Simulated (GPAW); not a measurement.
Runs of GPAW 26.7.0 on Al2Pt. The structure is cubic, space group Fm-3m (No. 225). The conventional cell has a = 5.910 Å, b = 5.910 Å, c = 5.910 Å, α = 90.00°, β = 90.00°, γ = 90.00°. Around Pt (site symmetry m-3m) lie 8 Al at 2.56 Å. Around Al (site symmetry -43m) lie 4 Pt at 2.56 Å. 

```csv
level,gap on the mesh (eV),pressure (GPa),relaxed volume (Å³/atom)
PBEsol+D3(BJ)+ATM,none,0.1,16.75
PBEsol+D4,none,0.1,16.87
PBEsol+D3,none,0.1,16.68
PBEsol,none,0.0,(a)
PBEsol+D3(BJ),none,0.1,(b)
```

Alike in all rows: task relaxation of cell and atoms; potentials or basis PAW data sets generated in the run's folder for this functional, pw; no spin polarisation; cell relaxed; k mesh 8 × 8 × 8; cutoff (eV) 600; smearing fermi-dirac 0.05 eV.

Q: Fill in the values left out.

A: (a) 17.14; (b) 16.67.

Caveats: the real-space grid changes only in steps as the cell moves; pairwise dispersion overbinds metals, which lowers pressure and volume (some runs).

A k mesh can miss the band edges, and the runs leave out spin-orbit coupling on Pt.

A gap of «none» marks a metal or a gap under the smearing width.

Cost: 5 timed runs behind this (inputs of 3 atoms) needed 53 s to 1.7 min of wall time each (median 57 s), on one thread of Arm Neoverse V2. Among them: PBEsol cell relaxation, 53 s; PBEsol+D4 cell relaxation, 1.7 min. Each time covers all that its run computed. The hosts were shared, so the times are rough.
